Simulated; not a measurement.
**TiH under strains and displacements**

Method: DFT PBE, scalar-relativistic, plane waves, PAW.

Settings: cutoff 420 eV, Γ-centred mesh 14×14×10 on the computed 4-atom cell, Gaussian smearing of 0.10 eV; no spin polarisation.

Reference cell:

```xyz
4
Lattice="2.9475 0.0000 0.0000 0.0000 2.9475 0.0000 0.0000 0.0000 4.5681" Properties=species:S:1:pos:R:3 pbc="T T T"
Ti    1.4737    0.0000    2.2841
Ti    0.0000    1.4737    0.0000
H     0.0000    0.0000    1.1420
H     0.0000    0.0000    3.4261
```

Each variant moves atoms of this cell by the vectors given, if any (Å), and then applies a symmetric strain (tensor components, Cartesian axes). The reference cell isn't relaxed at this level. Energies are per atom at zero smearing, counted from the lowest variant. Pressure is positive in compression.

1. strain (xx yy zz yz xz xy, %) 0.31 0.31 -2.69 0.00 0.00 0.00
2. strain (xx yy zz yz xz xy, %) 5.42 5.42 3.92 0.00 0.00 0.00
3. strain (xx yy zz yz xz xy, %) 0.14 0.14 -1.36 0.00 0.00 0.00
4. strain (xx yy zz yz xz xy, %) 3.98 3.98 -5.02 0.00 0.00 0.00

| result | ΔE (meV/atom) | P (GPa) |
| --- | --- | --- |
| A | 4.1 | 4.25 |
| B | 65.5 | -13.26 |
| C | 0.0 | 2.66 |
| D | 15.4 | -1.60 |

(1) Which variant gave which result?

Results:

(1) A is 1, B is 2, C is 3, D is 4. The pressure falls as the cell grows: from the smallest volume to the largest the variants are 1, 3, 4, 2.

Time and hardware: 4 timed runs behind this (PBE single point; inputs of 4 atoms) took 7.4 to 10 s of wall time each, on one thread (processor not recorded). Launch command: `dft run input.yaml --threads 1 --pin off --max-ram 1331MiB --backend cpu --events-out ev --progress --plain --runs-dir out`. The program was a development build.
